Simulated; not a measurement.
Write the native input for the program that does the following.

```
Task                : single point
Functional          : PBEsol
Potentials or basis : built-in PAW
Cutoff              : 420 eV (not typed: the program's choice for these potentials)
k mesh              : 9 × 9 × 9
Occupations         : fermi-dirac, width 0.05 eV
Spin                : no spin polarisation
```

Crystal: Zr2CN.

```
CELL_PARAMETERS angstrom
1.64498 0.94973 5.37262
-1.64498 0.94973 5.37262
0.00000 -1.89946 5.37262
ATOMIC_POSITIONS crystal
Zr 0.25093 0.25093 0.25093
Zr 0.74907 0.74907 0.74907
N 0.50000 0.50000 0.50000
C 0.00000 0.00000 0.00000
```

The cell comes from a database or a generator and needn't be the stable form of this composition.

One way to write it, as run:

input.yaml

```yaml
crystal:
  lattice:
    - [1.644982798, 0.9497312612, 5.3726182906]
    - [-1.644982798, 0.9497312612, 5.3726182906]
    - [0.0, -1.8994625224, 5.3726182906]
  atoms:
    - { symbol: Zr, position: [0.25093274, 0.25093274, 0.25093274] }
    - { symbol: Zr, position: [0.74906726, 0.74906726, 0.74906726] }
    - { symbol: "N", position: [0.5, 0.5, 0.5] }
    - { symbol: C, position: [0.0, 0.0, 0.0] }
hamiltonian:
  xc: pbesol
  pseudopotentials: { kind: paw }
kpoints:
  mp_grid: { grid: [9, 9, 9] }
scf:
  occupations: { method: fermi_dirac, width: 0.05 }
output:
  forces: true
  stress: true
  eigenvalues: true
```

Potentials or basis: built-in PAW.

Command:

```bash
$ dft run input.yaml --threads 2 --pin off --max-ram 5632MiB --backend cpu --events-out ev --progress --plain --runs-dir out
```

It gave:

| Quantity | Value |
| --- | --- |
| Pressure | -5.9 GPa |
| Largest force | 0.088 eV/Å |
| Band gap on the k mesh | none (metal or under the smearing width) |

Caveat: the PAW data sets come from PBE, with cores solved anew for the run's functional, which leaves a small shift of forces and pressure.

It took 3.6 s on 2 threads of AMD EPYC 7R43 64-Core Processor (Zen 3) (shared host), peak memory 0.43 GiB.
